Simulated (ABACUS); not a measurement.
The system is TaF3.

```
CELL_PARAMETERS angstrom
3.90120 0.00000 0.00000
0.00000 3.90120 0.00000
0.00000 0.00000 3.90120
ATOMIC_POSITIONS crystal
Ta 0.00000 0.00000 0.00000
F 0.00000 0.00000 0.50000
F 0.00000 0.50000 0.00000
F 0.50000 0.00000 0.00000
```

```yaml
Program: ABACUS 3.10.1
Task: single point
Functional: PBE
Potentials_or_basis: PseudoDojo NC SR 0.4.1 PBE standard
Cutoff: 1143 eV
Density_cutoff: 4572 eV
Basis: plane waves
k_mesh: 7 × 7 × 7
Occupations: fermi-dirac, width 0.05 eV
Spin: no spin polarisation
```

On this cell: pressure 24.7 GPa; largest force zero by symmetry; band gap on the k mesh none (metal or under the smearing width).

The same run follows on a disturbed copy (atoms moved at random, drawn with an rms of 0.05 Å):

```
Ta F
1.0
     3.90120    0.00000    0.00000
     0.00000    3.90120    0.00000
     0.00000    0.00000    3.90120
Ta F
1 3
Cartesian
  -0.0453 -0.0278 -0.0058
  -0.0072 -0.0423 1.9754
  -0.0153 1.9769 0.0355
  1.9171 -0.0592 0.0301
```

Problem. What does the disturbed cell give?

Solution. The energy (extrapolated to zero smearing) moves by +20.0 meV/atom; pressure 25.2 GPa; largest force 2.227 eV/Å; band gap on the k mesh none (metal or under the smearing width).

Forces in eV/Å, atoms in the order of the input:
```
Ta   0.585  1.742  1.257
F   -0.111  0.067 -1.042
F   -0.089 -1.921 -0.112
F   -0.385  0.112 -0.103
```

Stress tensor (GPa, compression positive):
```
24.78 -0.06 -0.20
-0.06 25.81 -0.14
-0.20 -0.14 25.08
```

Caveats: so large a pressure means that the cell lies far from this level's equilibrium, or that cutoff or potentials fall short (some runs).

Time and hardware: of two timed runs behind this (PBE single point; inputs of 4 atoms), the shorter took 7 s of wall time and the longer 54 s, on 4 MPI ranks of Intel Xeon Gold 6455B (Sapphire Rapids). Launch command: `OMP_NUM_THREADS=1 mpirun -np 4 abacus > log`. The hosts were shared with other jobs.
